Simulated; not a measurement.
**Structures of Tl2Se: which is lowest?**

Plane-wave DFT with scalar-relativistic PAW potentials, cutoff 420 eV, Γ-centred meshes chosen by cell and gap, Gaussian smearing with energies taken to zero width. Every cell was relaxed (cell and atoms) in a run of its own, within the symmetry of its start. Functional: PBE.

Relaxed structures (starts from databases or built by putting these elements on another compound's sites):
A. P4_2/mnm, 6 atoms in the computed cell, a = 9.105 Å, c = 4.300 Å; sites (symmetry × multiplicity) Tl m.2m × 4, Se m.mm × 2; start: built
B. F-43m, 3 atoms in the computed cell, a = 7.436 Å; sites (symmetry × multiplicity) Tl -43m × 4 + -43m × 4, Se -43m × 4; start: built
C. P-3m1, 3 atoms in the computed cell, a = 4.516 Å, c = 6.004 Å; sites (symmetry × multiplicity) Tl 3m. × 2, Se -3m. × 1; start: built

Task: Rank them by energy. Could pressure change the order?

Result:
| structure | group | E − E(lowest) (meV/atom) | V (Å³/atom) | gap on mesh (eV) |
| --- | --- | --- | --- | --- |
| C | P-3m1 | 0.0 | 35.34 | 0.00 |
| A | P4_2/mnm | 191 | 59.40 | 0.71 |
| B | F-43m | 198 | 34.26 | 1.00 |

C is lowest, 191 meV/atom under A. B is denser by 1.07 Å³/atom, so pressure favours it: ΔE/ΔV, with ΔE in eV and 1 eV/Å³ = 160.2 GPa, gives about 30 GPa for equal enthalpy if both cells were rigid; at such pressures compression changes ΔV much, so this is a scale only. Other structures may lie lower than all of these, and vibrations aren't counted.

Spin-orbit coupling is left out, which matters for the bands of heavy elements. For Tl, Pb and Bi spin-orbit coupling shifts energies too.

Timing: 3 timed runs behind this (PBE cell relaxation; inputs of 3 to 6 atoms) took 3.4 to 86 s of wall time each, on one thread of Arm Neoverse V1 (where recorded). Launch command of the longest: `dft run input.yaml --threads 1 --pin off --max-ram 2560MiB --backend cpu --events-out ev --progress --plain --runs-dir out`. Some hosts were shared, so the times are rough. The program was a development build.
